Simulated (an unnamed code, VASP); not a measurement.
Given: the input of a run of VASP 6.6.1 on AgI.

INCAR

```
SYSTEM = AgI
PREC = Accurate ; ENCUT = 520
EDIFF = 1E-6 ; ISMEAR = 0
SIGMA = 0.1 ; LREAL = .False.
LASPH = .True. ; NELM = 100
ALGO = Fast ; ISIF = 2
LWAVE = .False. ; LCHARG = .False.
GGA = PE ; IVDW = 13
NBANDS = 16
```

File KPOINTS:

```
regular mesh
0
Gamma
  8 8 8
  0 0 0
```

POSCAR

```
AgI
1.0
    0.0000000000      3.0845000000      3.0845000000
    3.0845000000      0.0000000000      3.0845000000
    3.0845000000      3.0845000000      0.0000000000
I Ag
1 1
Direct
    0.4957500000      0.5019380000      0.4985960000
    0.0015500000      0.0016690000      0.0001510000
```

Potentials or basis: VASP PAW PBE potentials, release 64 (I, Ag).

Launch:

```sh
$ cat potpaw_PBE.64/I/POTCAR potpaw_PBE.64/Ag/POTCAR > POTCAR
$ mpirun -np 1 vasp_std > vasp.out
```

Translate it to the unnamed code. Potentials there: all-electron LAPW, scalar-relativistic.

As run (the cutoff follows the program's own potentials):

Contents of input.yaml:

```yaml
crystal:
  lattice:
    - [0.0, 3.0845, 3.0845]
    - [3.0845, 0.0, 3.0845]
    - [3.0845, 3.0845, 0.0]
  atoms:
    - { symbol: I, position: [0.49575, 0.501938, 0.498596] }
    - { symbol: Ag, position: [0.00155, 0.001669, 0.000151] }
kpoints:
  mp_grid: { grid: [8, 8, 8] }
scf:
  occupations: { method: gaussian, width: 0.1 }
hamiltonian:
  xc: pbe
  dispersion: d4
  pseudopotentials: { kind: all_electron, lapw: { basis_error: 0.001 } }
output:
  forces: true
  stress: true
  eigenvalues: true
```

Potentials or basis: all-electron LAPW, scalar-relativistic.

The run is started by

```sh
$ dft run input.yaml --threads 1 --pin off --max-ram 3072MiB --backend cpu --events-out ev --progress --plain --runs-dir out
```

Both were run:

|  | VASP | unnamed code | unnamed code less VASP |
| --- | --- | --- | --- |
| gap on the k mesh at the Fermi level (eV) | 0.74 | 0.74 | 0.000 |
| least direct gap on the mesh (eV) | 2.26 | 2.26 | +0.002 |
| pressure (GPa) | -2.5 | -2.5 | +0.05 |
| rms of the force components (eV/Å) | 0.007 | 0.008 | +0.0001 |
| dispersion energy (meV/atom) | -420.8 | -421.0 | -0.21 |

Atom by atom the forces differ by 0.000 eV/Å (rms over components). The unnamed code ran all-electron here, so the differences hold the error of VASP's frozen core and of both bases.

Caveats: spin-orbit coupling is left out, which moves the levels of the heavy elements. A k mesh can miss the band edges.

How long it took:

- unnamed code: 92 s of wall time on 1 thread of an Intel Xeon at 2.7 GHz, started by `dft run input.yaml --threads 1 --pin off --max-ram 3072MiB --backend cpu --events-out ev --progress --plain --runs-dir out`.

Each run was timed once on a host shared with other jobs, which can slow it. A time includes anything else that the run computed. The unnamed code was a development build. These times show the scale of the cost.
